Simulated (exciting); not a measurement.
The system is InTe.

```
Te In
1.0
     0.00000    3.08000    3.08000
     3.08000    0.00000    3.08000
     3.08000    3.08000    0.00000
Te In
1 1
Direct
  0.50000 0.50000 0.50000
  0.00000 0.00000 0.00000
```

| Item | Value |
| --- | --- |
| Program | exciting sodium |
| Task | single point |
| Functional | PBE |
| Potentials or basis | all-electron LAPW+lo, shipped species files, valence relativity iora* |
| rgkmax | 7.5 |
| k mesh | 8 × 8 × 8 |
| Occupations | fermi-dirac, width 0.05 eV |
| Spin | no spin polarisation |
| gmaxvr (cutoff of density and potential) | 14 1/bohr |
| lmaxapw (and lmaxmat) | 10 |
| lmaxvr | 8 |
| nempty | 10 |
| Valence relativity | iora* |
| epsengy | 1e-06 Ha |
| epspot | 1e-06 Ha |
| maxscl | 80 |
| Muffin-tin radii | Te 2.29, In 2.29 bohr |

On this cell: largest force zero by symmetry; band gap on the k mesh none (metal or under the smearing width).

The same run follows on a disturbed copy (atoms moved at random, drawn with an rms of 0.05 Å):

```
CELL_PARAMETERS angstrom
0.00000 3.08000 3.08000
3.08000 0.00000 3.08000
3.08000 3.08000 0.00000
ATOMIC_POSITIONS crystal
Te 0.50239 0.50564 0.49263
In 0.00029 0.98794 0.00505
```

Task: What changes?

Result: The energy (extrapolated to zero smearing) moves by +2.5 meV/atom; largest force 0.142 eV/Å; band gap on the k mesh none (metal or under the smearing width).

Forces on the atoms (eV/Å):
```
Te  -0.032  0.063 -0.123
In   0.032 -0.063  0.123
```

Caveats: rgkmax is low for these elements, so energy differences scatter by about 1 meV per atom; the free energy is that total less TS from the occupations.

Cost: of two timed runs behind this (PBE single point; inputs of 2 atoms), the shorter took 69 s of wall time and the longer 14 min, on one thread of Intel Xeon Platinum 8375C (Ice Lake). Launch command: `OMP_NUM_THREADS=1 exciting_smp`. The hosts were shared, so the times are rough.
